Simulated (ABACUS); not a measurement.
The system is YN.

```
CELL_PARAMETERS angstrom
0.00000 2.43850 2.43850
2.43850 0.00000 2.43850
2.43850 2.43850 0.00000
ATOMIC_POSITIONS crystal
Y 0.00000 0.00000 0.00000
N 0.50000 0.50000 0.50000
```

* Program: ABACUS 3.10.1
* Task: single point
* Functional: PBEsol
* Potentials or basis: PseudoDojo NC SR 0.4.1 PBEsol standard
* Cutoff: 1143 eV
* Density cutoff: 4572 eV
* Basis: plane waves
* k mesh: 9 × 9 × 9
* Occupations: fermi-dirac, width 0.05 eV
* Spin: no spin polarisation

On this cell: pressure -2.1 GPa; largest force zero by symmetry; band gap on the k mesh none (metal or under the smearing width).

The same run follows on a disturbed copy (atoms moved at random, drawn with an rms of 0.05 Å):

```
CELL_PARAMETERS angstrom
0.00000 2.43850 2.43850
2.43850 0.00000 2.43850
2.43850 2.43850 0.00000
ATOMIC_POSITIONS crystal
Y 0.01193 0.98222 0.01773
N 0.49027 0.50510 0.50827
```

What changes?

The energy (extrapolated to zero smearing) moves by +2.1 meV/atom; pressure -1.9 GPa; largest force 0.148 eV/Å; band gap on the k mesh 0.26 eV, indirect (least direct gap 0.63 eV).

Forces in eV/Å, atoms in the order of the input:
```
Y    0.047 -0.141  0.004
N   -0.047  0.141 -0.004
```

Stress tensor (GPa, compression positive):
```
-2.14  0.07  0.00
 0.07 -1.13  0.01
 0.00  0.01 -2.39
```

Caveats: an odd mesh through Γ misses points on the zone boundary, where band edges often lie (some runs).

Run times: of two timed runs behind this (PBEsol single point; inputs of 2 atoms), the shorter took 10 s of wall time and the longer 91 s, on 4 MPI ranks of Intel Xeon Platinum 8259CL (Skylake/Cascade Lake). Launch command: `OMP_NUM_THREADS=1 mpirun -np 4 abacus > log`. The hosts were shared with other jobs, which can slow a run.
